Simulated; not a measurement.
AgAu:

```xyz
2
Lattice="2.9352 0.0000 0.0000 -1.4676 2.5419 0.0000 0.0000 0.0000 4.6969" Properties=species:S:1:pos:R:3 pbc="T T T"
Au    1.4676    0.8473    0.0000
Ag    0.0000    0.0000    2.3485
```

The cell comes from a database or a generator and needn't be the stable form of this composition.

Base run:

```yaml
Program: an electronic-structure code
Functional: PBEsol
Potentials_or_basis: built-in PAW
Cutoff: "420 eV (not typed: the program's choice for these potentials)"
k_mesh: 10 × 10 × 6
Occupations: fermi-dirac, width 0.05 eV
Spin: spin-orbit coupling, no magnetisation
```

Its results: band gap on the k mesh none (metal or under the smearing width); pressure -5.8 GPa.

Task: The run is repeated on the same cell with these changes: spin from spin-orbit coupling, no magnetisation to no spin polarisation; potential files from those of the base run to others of the same set. What comes out?

Result: Band gap on the k mesh none (metal or under the smearing width); pressure -4.9 GPa.

Caveats: the PAW data sets come from PBE, with cores solved anew for the run's functional, which leaves a small shift of forces and pressure; spin-orbit coupling is left out, which moves the levels of the heavy elements (some runs).

Wall times with 2 atoms in the input: PBEsol band structure, 7.8 s; PBEsol band structure with spin-orbit coupling, 32 s. They ran on 2 threads of Arm Neoverse V1. Each time covers all that its run computed. The hosts were shared with other jobs. The program was a development build.
